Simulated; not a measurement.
ScS:

```
Sc S
1.0
     0.00000    2.58300    2.58300
     2.58300    0.00000    2.58300
     2.58300    2.58300    0.00000
Sc S
1 1
Direct
  0.50000 0.50000 0.50000
  0.00000 0.00000 0.00000
```

Base run:

```yaml
Program: an electronic-structure code
Functional: LDA
Potentials_or_basis: built-in PAW
Cutoff: "420 eV (not typed: the program's choice for these potentials)"
k_mesh: 9 × 9 × 9
Occupations: fermi-dirac, width 0.05 eV
Spin: no spin polarisation
```

Its results: band gap on the k mesh none (metal or under the smearing width); pressure -4.3 GPa.

Task: After a change of settings the same cell gave: band gap on the k mesh none (metal or under the smearing width); pressure 8.3 GPa. Which change was it?
A. functional from LDA to RPBE
B. functional from LDA to r2SCAN; cutoff from 420 eV (not typed: the program's choice for these potentials) to 500 eV (not typed: the program's choice for these potentials)
C. functional from LDA to PBE
D. functional from LDA to BLYP

Result: D.

BLYP binds less tightly than LDA, so the same cell stands under more pressure.

Caveats: the PAW data sets come from PBE, with cores solved anew for the run's functional, which leaves a small shift of forces and pressure.

Timing: 13 timed runs behind this (inputs of 2 atoms) needed 0.51 to 3.6 s of wall time each (median 1.1 s), on 2 threads of Arm Neoverse V2. Of these: PBE single point (6 runs), 0.51 to 0.69 s each; r2SCAN band structure, 3.6 s. The times give a sense of scale, and aren't a controlled comparison. The hosts were shared, and the program was a development build.
